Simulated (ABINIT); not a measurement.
# TaN (Fm-3m) in ABINIT: reference runs

Reference runs on TaN: the cell as given and a disturbed copy.

All numbers are computed with ABINIT 10.8.3 (patched build); they aren't measurements. Logs are shortened: lines on timing, memory, paths and dates and some standing lists are left out, and cuts for length are marked. The log counts tension as positive stress, the text compression.

## (1) The crystal as given

The structure is cubic, space group Fm-3m (No. 225). The conventional cell has a = 4.423 Å, b = 4.423 Å, c = 4.423 Å, α = 90.00°, β = 90.00°, γ = 90.00°. Ta (site symmetry m-3m) has 6 N at 2.21 Å as nearest neighbours. N (site symmetry m-3m) is surrounded by 6 Ta at 2.21 Å.

The cell comes from a database or a generator and needn't be the stable form of this composition.

## (2) Single point, PBE

run.abi

```
# Pseudopotentials
pp_dirpath "./"
pseudos "Ta.GGA_PBE-JTH.xml, N.GGA_PBE-JTH.xml"

# Structure
acell 3.1272829774 3.1272829774 3.1272829774 Angstrom
rprim
     0.0000000000     0.7071067812     0.7071067812
     0.7071067812     0.0000000000     0.7071067812
     0.7071067812     0.7071067812     0.0000000000
ntypat 2
znucl 73 7
natom 2
typat 1 2
xred
     0.5000000000     0.5000000000     0.5000000000
     0.0000000000     0.0000000000     0.0000000000

# Plane-wave basis
ecut 707.496042 eV
pawecutdg 48.0
pawxcdev 0

# k points
kptopt 1
ngkpt 10 10 10
nshiftk 1
shiftk 0.0 0.0 0.0

# Exchange and correlation
ixc 11

# Bands and occupations
nband 13
occopt 3
tsmear 0.05 eV

# SCF cycle
nstep 100
tolvrs 1.0e-9

# Output
iomode 3
prtwf 0
prteig 0
prtebands 0
enunit 2
prtden 1
prtvha 1
prtvclmb 1
prtpot 1
```

Potentials or basis: JTH PAW PBE v2.0.

Run with:

```
$ abinit run.abi > log 2>&1
```

run.abo:

```text
.Version 10.8.3 of ABINIT
 Symmetries : space group Fm -3 m (#225); Bravais cF (face-center cubic)
================================================================================
 Values of the parameters that define the memory need of the present run
     intxc =       0    ionmov =       0      iscf =      17    lmnmax =      18
     lnmax =       6     mgfft =      30  mpssoang =       3    mqgrid =    3001
     natom =       2  nloc_mem =       2    nspden =       1   nspinor =       1
    nsppol =       1      nsym =      48    n1xccc =       1    ntypat =       2
    occopt =       3   xclevel =       2
       mpw =         938          nfft =       27000          nkpt =          47
 PAW method is used; the additional fine FFT grid is defined by:
   mgfftf=        40    nfftf =     64000
================================================================================
================================================================================

--------------------------------------------------------------------------------
------------- Echo of variables that govern the present computation ------------
--------------------------------------------------------------------------------
 -outvars: echo values of preprocessed input variables --------
            acell      5.9097083455E+00  5.9097083455E+00  5.9097083455E+00 Bohr
              amu      1.80947900E+02  1.40067400E+01
             ecut      2.60000000E+01 Hartree
           enunit           2
              ixc          11
         kptrlatt       10    0    0      0   10    0      0    0   10
          kptrlen      5.90970835E+01
            natom           2
            nband          13
            ngfft          30      30      30
          ngfftdg          40      40      40
             nkpt          47
            nstep         100
             nsym          48
           ntypat           2
           occopt           3
        pawecutdg      4.80000000E+01 Hartree
         pawxcdev           0
        prtebands           0
           prteig           0
           prtpot           1
         prtvclmb           1
           prtvha           1
            prtwf           0
            rprim      0.0000000000E+00  7.0710678120E-01  7.0710678120E-01
                       7.0710678120E-01  0.0000000000E+00  7.0710678120E-01
                       7.0710678120E-01  7.0710678120E-01  0.0000000000E+00
          spgroup         225
           tolvrs      1.00000000E-09
           tsmear      1.83746611E-03 Hartree
            typat      1  2
           useylm           1
           xangst      2.2113230001E+00  2.2113230001E+00  2.2113230001E+00
                       0.0000000000E+00  0.0000000000E+00  0.0000000000E+00
            xcart      4.1787948460E+00  4.1787948460E+00  4.1787948460E+00
                       0.0000000000E+00  0.0000000000E+00  0.0000000000E+00
             xred      5.0000000000E-01  5.0000000000E-01  5.0000000000E-01
                       0.0000000000E+00  0.0000000000E+00  0.0000000000E+00
            znucl       73.00000    7.00000

================================================================================

 chkinp: Checking input parameters for consistency.

================================================================================
== DATASET  1 ==================================================================

--- !DatasetInfo
iteration_state: {dtset: 1, }
dimensions: {natom: 2, nkpt: 47, mband: 13, nsppol: 1, nspinor: 1, nspden: 1, mpw: 938, }
cutoff_energies: {ecut:  26.0, pawecutdg:  48.0, }
electrons: {nelect:   1.80000000E+01, charge:   0.00000000E+00, occopt:   3.00000000E+00, tsmear:   1.83746611E-03, }
meta: {optdriver: 0, ionmov: 0, optcell: 0, iscf: 17, paral_kgb: 0, }
...

 Exchange-correlation functional for the present dataset will be:
  GGA: Perdew-Burke-Ernzerhof functional - ixc=11
  J.P.Perdew, K.Burke, M.Ernzerhof, PRL 77, 3865 (1996)

 Real(R)+Recip(G) space primitive vectors, cartesian coordinates (Bohr,Bohr^-1):
 R(1)=  0.0000000  4.1787948  4.1787948  G(1)= -0.1196517  0.1196517  0.1196517
 R(2)=  4.1787948  0.0000000  4.1787948  G(2)=  0.1196517 -0.1196517  0.1196517
 R(3)=  4.1787948  4.1787948  0.0000000  G(3)=  0.1196517  0.1196517 -0.1196517
 Unit cell volume ucvol=  1.4594296E+02 bohr^3
 Angles (23,13,12)=  6.00000000E+01  6.00000000E+01  6.00000000E+01 degrees

 Coarse grid specifications (used for wave-functions):

 getcut: wavevector=  0.0000  0.0000  0.0000  ngfft=  30  30  30
         ecut(hartree)=     26.000   => boxcut(ratio)=   2.21404

 getcut : COMMENT -
  Note that boxcut > 2.2 ; recall that boxcut=Gcut(box)/Gcut(sphere) = 2
  is sufficient for exact treatment of convolution.
  Such a large boxcut is a waste : you could raise ecut
  e.g. ecut=   31.862819 Hartrees makes boxcut=2

[... 58 lines left out ...]
  sigma(2 2)=  5.30937204E-05  sigma(3 1)=  0.00000000E+00
  sigma(3 3)=  5.30937204E-05  sigma(2 1)=  0.00000000E+00

--- !ResultsGS
iteration_state: {dtset: 1, }
comment   : Summary of ground state results
lattice_vectors:
- [  0.0000000,   4.1787948,   4.1787948, ]
- [  4.1787948,   0.0000000,   4.1787948, ]
- [  4.1787948,   4.1787948,   0.0000000, ]
lattice_lengths: [   5.90971,    5.90971,    5.90971, ]
lattice_angles: [ 60.000,  60.000,  60.000, ] # degrees, (23, 13, 12)
lattice_volume:   1.4594296E+02
convergence: {deltae: -3.098E-12, res2:  1.607E-10, residm:  3.560E-05, diffor: null, }
etotal    :  -6.90634029E+01
entropy   :   0.00000000E+00
fermie    :   2.25852018E-01
cartesian_stress_tensor: # hartree/bohr^3
- [  5.30937204E-05,   0.00000000E+00,   0.00000000E+00, ]
- [  0.00000000E+00,   5.30937204E-05,   0.00000000E+00, ]
- [  0.00000000E+00,   0.00000000E+00,   5.30937204E-05, ]
pressure_GPa:  -1.5621E+00
xred      :
- [  5.0000E-01,   5.0000E-01,   5.0000E-01, Ta]
- [  0.0000E+00,   0.0000E+00,   0.0000E+00,  N]
cartesian_forces: # hartree/bohr
- [ -0.00000000E+00,  -0.00000000E+00,  -0.00000000E+00, ]
- [ -0.00000000E+00,  -0.00000000E+00,  -0.00000000E+00, ]
force_length_stats: {min:   0.00000000E+00, max:   0.00000000E+00, mean:   0.00000000E+00, }
...

 Integrated electronic density in atomic spheres:
 ------------------------------------------------
 Atom  Sphere_radius  Integrated_density
    1        2.41973         10.70341523
    2        1.20497          2.54416895

================================================================================

 ----iterations are completed or convergence reached----

 Mean square residual over all n,k,spin=   19.817E-08; max=  35.601E-06
 reduced coordinates (array xred) for    2 atoms
       0.500000000000      0.500000000000      0.500000000000
       0.000000000000      0.000000000000      0.000000000000
 rms dE/dt=  0.0000E+00; max dE/dt=  0.0000E+00; dE/dt below (all hartree)
    1       0.000000000000      0.000000000000      0.000000000000
    2       0.000000000000      0.000000000000      0.000000000000

 cartesian coordinates (angstrom) at end:
    1      2.21132300005087     2.21132300005087     2.21132300005087
    2      0.00000000000000     0.00000000000000     0.00000000000000

 cartesian forces (hartree/bohr) at end:
    1     -0.00000000000000    -0.00000000000000    -0.00000000000000
    2     -0.00000000000000    -0.00000000000000    -0.00000000000000
 frms,max,avg= 0.0000000E+00 0.0000000E+00   0.000E+00  0.000E+00  0.000E+00 h/b

 cartesian forces (eV/Angstrom) at end:
    1     -0.00000000000000    -0.00000000000000    -0.00000000000000
    2     -0.00000000000000    -0.00000000000000    -0.00000000000000
 frms,max,avg= 0.0000000E+00 0.0000000E+00   0.000E+00  0.000E+00  0.000E+00 e/A
 length scales=  5.909708345499  5.909708345499  5.909708345499 bohr
              =  3.127282977400  3.127282977400  3.127282977400 angstroms
 Fermi (or HOMO) energy (hartree) =   0.22585   Average Vxc (hartree)=  -0.48907
 Eigenvalues (hartree) for nkpt=  47  k points:
 kpt#   1, nband= 13, wtk=  0.00100, kpt=  0.0000  0.0000  0.0000 (reduced coord)
  -2.33308   -1.09144   -1.09144   -1.09144   -0.46250    0.08618    0.08618    0.08618
   0.14910    0.14910    0.14910    0.22713    0.22713
      occupation numbers for kpt#   1
   2.00000    2.00000    2.00000    2.00000    2.00000    2.00000    2.00000    2.00000
   2.00000    2.00000    2.00000    0.66660    0.66660
 prteigrs : prtvol=0 or 1, do not print more k-points.

 Fermi (or HOMO) energy (eV) =   6.14575   Average Vxc (eV)= -13.30820
 Eigenvalues (   eV  ) for nkpt=  47  k points:
 kpt#   1, nband= 13, wtk=  0.00100, kpt=  0.0000  0.0000  0.0000 (reduced coord)
 -63.48641  -29.69952  -29.69952  -29.69952  -12.58516    2.34519    2.34519    2.34519
   4.05728    4.05728    4.05728    6.18041    6.18041
 prteigrs : prtvol=0 or 1, do not print more k-points.

--- !EnergyTerms
iteration_state     : {dtset: 1, }
comment             : Components of total free energy in Hartree
kinetic             :  1.20291779808443E+01
hartree             :  8.12524983587894E+00
xc                  : -1.09183876033013E+01
Ewald energy        : -6.16881514529893E+01
psp_core            :  9.86716770708290E+00
local_psp           : -1.14077452701501E+01
PAW spherical_terms : -1.50705054237418E+01
internal            : -6.90631942263765E+01
'-kT*entropy'       : -2.16311967687617E-04
total_energy        : -6.90634105383441E+01
total_energy_eV     : -1.87931113962364E+03
...

--- !EnergyTermsDC
iteration_state     : {dtset: 1, }
comment             : '"Double-counting" decomposition of free energy'
band_energy         : -1.19322322060896E+01
Ewald energy        : -6.16881514529893E+01
psp_core            :  9.86716770708290E+00
xc_dc               : -1.17672798135168E+01
PAW spherical_terms :  6.45730915207449E+00
internal            : -6.90631866134383E+01
'-kT*entropy'       : -2.16311967687617E-04
total_energy_dc     : -6.90634029254060E+01
total_energy_dc_eV  : -1.87931093246504E+03
...

--- !EnergyTermsWithPAWCore
iteration_state     : {dtset: 1, }
comment             : 'Components of total free energy, including PAW core contributions'
Total energy        : -1.56597399268445E+04
Total energy DC     : -1.56597399192315E+04
Total energy (eV)   : -4.26123231660975E+05
Total energy DC (eV): -4.26123231453817E+05
...

 Cartesian components of stress tensor (hartree/bohr^3)
  sigma(1 1)=  5.30937204E-05  sigma(3 2)=  0.00000000E+00
  sigma(2 2)=  5.30937204E-05  sigma(3 1)=  0.00000000E+00
  sigma(3 3)=  5.30937204E-05  sigma(2 1)=  0.00000000E+00

-Cartesian components of stress tensor (GPa)         [Pressure= -1.5621E+00 GPa]
- sigma(1 1)=  1.56207118E+00  sigma(3 2)=  0.00000000E+00
- sigma(2 2)=  1.56207118E+00  sigma(3 1)=  0.00000000E+00
- sigma(3 3)=  1.56207118E+00  sigma(2 1)=  0.00000000E+00

== END DATASET(S) ==============================================================
================================================================================

 -outvars: echo values of variables after computation  --------
            acell      5.9097083455E+00  5.9097083455E+00  5.9097083455E+00 Bohr
           etotal     -6.9063402925E+01
            fcart     -0.0000000000E+00 -0.0000000000E+00 -0.0000000000E+00
                      -0.0000000000E+00 -0.0000000000E+00 -0.0000000000E+00
            rprim      0.0000000000E+00  7.0710678120E-01  7.0710678120E-01
                       7.0710678120E-01  0.0000000000E+00  7.0710678120E-01
                       7.0710678120E-01  7.0710678120E-01  0.0000000000E+00
           strten      5.3093720409E-05  5.3093720409E-05  5.3093720409E-05
                       0.0000000000E+00  0.0000000000E+00  0.0000000000E+00
           xangst      2.2113230001E+00  2.2113230001E+00  2.2113230001E+00
                       0.0000000000E+00  0.0000000000E+00  0.0000000000E+00
             xred      5.0000000000E-01  5.0000000000E-01  5.0000000000E-01
                       0.0000000000E+00  0.0000000000E+00  0.0000000000E+00
 Calculation completed.
```

Wall time 31 s (1 thread of Arm Neoverse V2, shared host); peak memory 0.12 GiB.

What came out:

```yaml
Free_energy: -1879.3109 eV
Pressure: -1.6 GPa
Band_gap_on_the_k_mesh: none (metal or under the smearing width)
Valence_electrons_inside_the_program's_atomic_spheres: Ta 10.70; N 2.54
```

The run has no spin-orbit coupling, so splittings on Ta are missing.

## (3) Single point, PBE (atoms moved at random, drawn with an rms of 0.05 Å)

Edit run.abi of step 2 so:

```diff
@@ -15,7 +15,10 @@
 xred
-     0.5000000000     0.5000000000     0.5000000000
-     0.0000000000     0.0000000000     0.0000000000
+     0.5135260000     0.4842130000     0.5289790000
+    -0.0129020000    -0.0147020000     0.0156950000
+chkprim 0
+chksymtnons 0
+tolsym 1.0e-6
 
 # Plane-wave basis
-ecut 707.496042 eV
+ecut 26.0
 pawecutdg 48.0
@@ -44,8 +47,4 @@
 prtwf 0
+prtden 0
 prteig 0
 prtebands 0
-enunit 2
-prtden 1
-prtvha 1
-prtvclmb 1
-prtpot 1
```

Potentials or basis: JTH PAW PBE v2.0.

Run with:

```
$ abinit run.abi > log 2>&1
```

It took 4.9 min on 1 thread of Arm Neoverse V2, shared host; peak memory 0.32 GiB.

Results (log left out):

- Free energy: -1879.2687 eV
- Pressure: 0.3 GPa
- Largest force: 0.837 eV/Å
- Band gap on the k mesh: none (metal or under the smearing width)
- Valence electrons inside the program's atomic spheres: Ta 10.71; N 2.60

Forces on the atoms (eV/Å):
```
Ta  -0.208 -0.682 -0.438
N    0.208  0.682  0.438
```

Stress tensor (GPa, compression positive):
```
-0.95 -0.18 -0.08
-0.18  1.73 -0.32
-0.08 -0.32  0.01
```

Levels at points of the mesh, in eV from the Fermi level:
| k point | band 7 | band 8 | band 9 | band 10 | band 11 | band 12 |
| --- | --- | --- | --- | --- | --- | --- |
| (0.00, 0.00, 0.00) | -4.06 | -4.01 | -2.05 | -1.83 | -1.69 | 0.15 |
| (0.50, 0.00, 0.00) | -7.47 | -7.43 | 1.78 | 1.81 | 1.97 | 3.68 |
| (0.00, 0.50, 0.00) | -7.44 | -7.39 | 1.76 | 1.82 | 1.93 | 3.59 |
| (0.50, 0.50, 0.00) | -5.78 | -4.66 | -4.16 | 2.13 | 3.44 | 3.45 |
| (0.00, 0.00, 0.50) | -7.45 | -7.40 | 1.77 | 1.80 | 1.95 | 3.61 |
| (0.50, 0.00, 0.50) | -5.59 | -4.64 | -4.37 | 2.10 | 3.44 | 3.44 |
| (0.00, 0.50, 0.50) | -5.86 | -4.67 | -4.07 | 2.15 | 3.45 | 3.45 |
| (0.50, 0.50, 0.50) | -7.49 | -7.48 | 1.82 | 1.86 | 1.94 | 3.80 |
